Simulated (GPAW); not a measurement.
Runs of GPAW 26.7.0 on Cu. The structure is cubic, space group Fm-3m (No. 225). Conventional cell: a = 3.615 Å, b = 3.615 Å, c = 3.615 Å, α = 90.00°, β = 90.00°, γ = 90.00°. Around Cu (site symmetry m-3m) lie 12 Cu at 2.56 Å. 

| task | level | cell | optimizer | fmax | max steps | target pressure | convergence | gap on the mesh (eV) | pressure (GPa) | relaxed volume (Å³/atom) |
| --- | --- | --- | --- | --- | --- | --- | --- | --- | --- | --- |
| relaxation of cell and atoms | PBEsol | relaxed to 10 GPa | BFGS | 0.02 eV/Å | 60 | 10 GPa | density=1e-05 forces=0.0001 | none | 9.9 | - |
| relaxation of cell and atoms | PBEsol | relaxed to 2 GPa | BFGS | 0.02 eV/Å | 60 | 2 GPa | density=1e-05 forces=0.0001 | none | 2.3 | - |
| band structure | BLYP | as given | - | - | - | - | - | - | 10.1 | - |
| relaxation of cell and atoms | PBEsol | relaxed | BFGS | 0.02 eV/Å | 60 | - | density=1e-05 forces=0.0001 | none | 0.1 | (a) |
| relaxation of cell and atoms | PBEsol+D3(BJ) | relaxed | BFGS | 0.02 eV/Å | 60 | - | density=1e-05 forces=0.0001 | none | -0.1 | 10.94 |

Alike in all rows: potentials or basis PAW data sets generated in the run's folder for this functional, pw; no spin polarisation; k mesh 13 × 13 × 13; cutoff (eV) 600; smearing fermi-dirac 0.05 eV.

Question: Fill in the values left out.

Answer: (a) 11.44.

Caveats: with this Cu data set, volumes or pressures lay over 1.5 % or 2 GPa off other programs in two to four cells of ten; the real-space grid changes only in steps as the cell moves (some runs); pairwise dispersion overbinds metals, which lowers pressure and volume (some runs).

A gap of «none» marks a metal or a gap under the smearing width.

Runs at the PBE level aren't shown here.

Wall-clock times: BLYP band structure, 13 s on one thread of Intel Xeon Platinum 8488C (Sapphire Rapids); PBEsol cell relaxation (3 runs), 32 to 40 s each on one thread of Arm Neoverse V1; PBEsol+D3(BJ) cell relaxation, 41 s on one thread of Arm Neoverse V1. Each time covers all that its run computed. The hosts were shared with other jobs, which can slow a run.
